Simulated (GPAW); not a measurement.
Runs of GPAW 26.7.0 on SiC. It takes space group P6_3mc (No. 186, hexagonal). The conventional cell has a = 3.076 Å, b = 3.076 Å, c = 10.071 Å, α = 90.00°, β = 90.00°, γ = 120.00°. Around Si (site symmetry 3m) lie 4 C at 1.88 to 1.89 Å. Si (site symmetry 3m) is surrounded by 4 C at 1.88 to 1.89 Å. Around C (site symmetry 3m) lie 4 Si at 1.88 to 1.89 Å. C (site symmetry 3m) is surrounded by 4 Si at 1.88 to 1.89 Å. The cell is a database's computed one.

```tsv
task	level	potentials or basis	cell	k mesh	cutoff (eV)	smearing	maxiter	eigensolver	k mesh for the Wannier functions	wannier start	wannier functional	mesh quality	gap on the mesh (eV)	pressure (GPa)	relaxed volume (Å³/atom)	largest force (eV/Å)
single point	LDA	the program's PAW data sets (release 1.2.1) made for this functional, pw	as given	8 × 8 × 2	650	fermi-dirac 0.05 eV	80	-	-	-	-	not flagged	2.17	-2.5	-	0.01
Wannier functions	TPSS	GPAW PAW data sets (gpaw-data 1.2.1), pw	as given	7 × 7 × 2	800	fermi-dirac 0.05 eV	150	davidson	4 × 4 × 2	scdm	std	not flagged	2.40	3.4	-	0.01
relaxation of cell and atoms	BLYP+D4	PAW data sets generated in the run's folder for this functional, pw	relaxed	6 × 6 × 2	800	fermi-dirac 0.05 eV	150	davidson	-	-	-	coarse	(c)	0.0	10.35	-
electron localisation function	TPSS	GPAW PAW data sets (gpaw-data 1.2.1), pw	as given	7 × 7 × 2	800	fermi-dirac 0.05 eV	150	davidson	-	-	-	not flagged	2.40	3.4	-	0.01
phonons	vdW-DF	GPAW PAW data sets (gpaw-data 1.2.1), pw	atoms relaxed	6 × 6 × 2	680	fermi-dirac 0.05 eV	150	-	-	-	-	coarse	2.48	-	-	-
relaxation of cell and atoms	revPBE+D4	the program's PAW data sets (release 1.2.1) made for this functional, pw	relaxed	6 × 6 × 2	800	fermi-dirac 0.05 eV	150	-	-	-	-	coarse	2.22	0.0	10.25	0.02
energy-loss spectrum	BLYP	PAW data sets generated in the run's folder for this functional, pw	as given	8 × 8 × 2	550	fermi-dirac 0.001 eV	150	-	-	-	-	coarse	2.53	-	-	-
dielectric tensor	BLYP	PAW data sets generated in the run's folder for this functional, pw	as given	8 × 8 × 2	550	fermi-dirac 0.001 eV	150	-	-	-	-	not flagged	2.53	-	-	-
band structure	BP86	PAW data sets generated in the run's folder for this functional, pw	as given	6 × 6 × 2	800	fermi-dirac 0.05 eV	150	-	-	-	-	coarse	(b)	(a)	-	-
eps q	LDA	the program's PAW data sets (release 1.2.1) made for this functional, pw	as given	8 × 8 × 2	650	fermi-dirac 0.001 eV	150	-	-	-	-	not flagged	2.17	-	-	-
optical spectrum	BLYP	PAW data sets generated in the run's folder for this functional, pw	as given	8 × 8 × 2	550	fermi-dirac 0.001 eV	150	-	-	-	-	not flagged	2.53	-	-	-
```

Alike in all rows: no spin polarisation.

Question: Fill in the values left out.

Answer: (a) 6.3; (b) 2.29; (c) 2.52.

Caveats: some runs use coarse meshes; an odd mesh through Γ misses points on the zone boundary, where band edges often lie (some runs); the PAW data sets were made with another functional, which shifts forces and pressure a little (some runs); the cutoff is short for stress and forces, so pressures can be off by a GPa or more (some runs); the real-space grid changes only in steps as the cell moves (some runs); the long-wavelength limit can be off by a per cent or two (some runs); the LO-TO splitting is left out (some runs); the highest transitions drop out of the frequency grid (some runs).

Runs at the PBE level aren't shown here.

Run times: 11 timed runs behind this took 38 s to 20 min of wall time each (median 5.8 min), on one thread of Arm Neoverse V1 or Arm Neoverse V2. Among them: LDA single point (8 atoms), 38 s; revPBE+D4 cell relaxation (8 atoms), 3.1 min; BP86 band structure (8 atoms), 4 min; BLYP+D4 cell relaxation (8 atoms), 4.4 min; vdW-DF phonon run, 17 min. Each time covers all that its run computed. The hosts were shared, so the times are rough.
